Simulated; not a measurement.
The system is KMgF3.

```
K Mg F
1.0
     3.98590    0.00000    0.00000
     0.00000    3.98590    0.00000
     0.00000    0.00000    3.98590
K Mg F
1 1 3
Direct
  0.50000 0.50000 0.50000
  0.00000 0.00000 0.00000
  0.00000 0.00000 0.50000
  0.00000 0.50000 0.00000
  0.50000 0.00000 0.00000
```

Base run:

| Item | Value |
| --- | --- |
| Program | unnamed code |
| Functional | PBE |
| Potentials or basis | all-electron LAPW, scalar-relativistic |
| Cutoff | 334 eV (chosen from the basis error) |
| Basis error allowed | 0.002 eV/atom |
| k mesh | 7 × 7 × 7 |
| Occupations | fermi-dirac, width 0.05 eV |
| Spin | no spin polarisation |

Its results: band gap on the k mesh 7.36 eV, indirect (least direct gap 7.64 eV); pressure 3.8 GPa.

After a change of settings the same cell gave: band gap on the k mesh 7.17 eV, indirect (least direct gap 7.46 eV); pressure 0.3 GPa. Which change was it?
A. functional from PBE to r2SCAN
B. functional from PBE to PBEsol
C. functional from PBE to LDA

B.

PBEsol binds more tightly than PBE, so the same cell stands under less pressure.

Wall-clock times with 5 atoms in the input: LDA band structure, 8.1 s; PBE band structure, 8.9 s; PBEsol band structure, 13 s; r2SCAN band structure, 16 s. They ran on 4 threads of Intel Xeon Platinum 8259CL (Skylake/Cascade Lake). This isn't a like-for-like benchmark. The hosts were shared, so the times are rough. The program was a development build.
